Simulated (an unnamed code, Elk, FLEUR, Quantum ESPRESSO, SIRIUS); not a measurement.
# BaTiO3: programs and potentials compared

```xyz
5
Lattice="4.0060 0.0000 0.0000 0.0000 4.0060 0.0000 0.0000 0.0000 4.0060" Properties=species:S:1:pos:R:3 pbc="T T T"
Ba    2.0030    2.0030    2.0030
Ti    0.0000    0.0000    0.0000
O     0.0000    0.0000    2.0030
O     0.0000    2.0030    0.0000
O     2.0030    0.0000    0.0000
```

Alike in all runs: task band structure; functional LDA; k mesh 7 × 7 × 7; occupations fermi-dirac, width 0.05 eV; no spin polarisation; no spin-orbit coupling. LDA stands for any of its common fits. Pressure is positive in compression and, in plane waves, holds the error of the finite cutoff. Gaps are the smaller of the mesh's and the band path's.

```csv
program and potentials,plane-wave cutoff (eV),notes,band gap (eV),pressure (GPa)
"Elk, all-electron APW+lo",-,-,1.71,-
"FLEUR, all-electron, FLAPW",-,-,1.71,-
"SIRIUS, all-electron FP-LAPW, apw+lo standard",-,-,1.71,-
"Quantum ESPRESSO, GBRV 1.5 LDA",612,-,1.71,-8.13
"unnamed code, all-electron LAPW, scalar-relativistic",-,-,?,?
```

Question: Estimate from the other rows what the run with the unnamed code, all-electron LAPW, scalar-relativistic gave.

Answer: Band gap 1.72 eV; pressure -9.26 GPa. The other rows, which needn't bracket it: band gap 1.71; pressure -8.13.

The unnamed code was a development build. Quantum ESPRESSO was version 7.5.
